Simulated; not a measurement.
Write the native input for the program that does the following.

- Task: relaxation of cell and atoms
- Functional: PBE
- Potentials or basis: built-in PAW
- Cutoff: 420 eV (not typed: the program's choice for these potentials)
- k mesh: 7 × 7 × 3
- Occupations: fermi-dirac, width 0.05 eV
- Spin: no spin polarisation

The system is HgTe.

```
Hg Te
1.0
     4.65544    0.00000    0.00000
    -2.32772    4.03173    0.00000
     0.00000    0.00000   10.42319
Hg Te
3 3
Direct
  0.68386 0.00000 0.33333
  0.00000 0.68386 0.66667
  0.31614 0.31614 0.00000
  0.51443 0.00000 0.83333
  0.00000 0.51443 0.16667
  0.48557 0.48557 0.50000
```

Measurements of this composition are mostly on another form, of space group No. 216.

These files were run (other wordings do the same):

input.yaml

```yaml
crystal:
  lattice:
    - [4.6554375016, 0.0, 0.0]
    - [-2.3277187508, 4.0317271421, 0.0]
    - [0.0, 0.0, 10.42318864]
  atoms:
    - { symbol: Hg, position: [0.68385847, 0.0, 0.3333333333] }
    - { symbol: Hg, position: [0.0, 0.68385847, 0.6666666667] }
    - { symbol: Hg, position: [0.31614153, 0.31614153, 0.0] }
    - { symbol: Te, position: [0.51442905, 0.0, 0.8333333333] }
    - { symbol: Te, position: [0.0, 0.51442905, 0.1666666667] }
    - { symbol: Te, position: [0.48557095, 0.48557095, 0.5] }
hamiltonian:
  xc: pbe
  pseudopotentials: { kind: paw }
kpoints:
  mp_grid: { grid: [7, 7, 3] }
scf:
  occupations: { method: fermi_dirac, width: 0.05 }
output:
  forces: true
  stress: true
  eigenvalues: true
relax:
  f_tol: 0.01
  max_steps: 40
  cell: { stress_tol: 0.05 }
```

Potentials or basis: built-in PAW.

Run with:

```console
$ dft run input.yaml --threads 2 --pin off --max-ram 5632MiB --backend cpu --events-out ev --progress --plain --runs-dir out
```

Results of the run:

- Relaxed volume: 33.56 Å³/atom
- Relaxed cell: a = 4.725 Å, b = 4.725 Å, c = 10.415 Å, α = 90.00°, β = 90.00°, γ = 120.00°
- Space group after relaxing (to 0.05 Å): P3_121 (No. 152)
- Energy gained by relaxing: 3.2 meV/atom
- Ionic steps: 5
- Pressure after relaxing: 0.0 GPa
- Largest force after relaxing: 0.003 eV/Å
- Band gap on the k mesh: 0.62 eV, indirect (least direct gap 0.74 eV)

Caveat: odd divisions of the mesh miss points on the zone boundary, where band edges often lie, so the gap on the mesh can be too wide; the plane-wave basis is chosen anew once the cell has moved, so the energies of steps on either side of that aren't comparable; spin-orbit coupling is left out, which moves the levels of the heavy elements.

Wall time 61 s on 2 threads of Intel(R) Xeon(R) Processor @ 2.70GHz, on a shared host, peak memory 0.61 GiB.
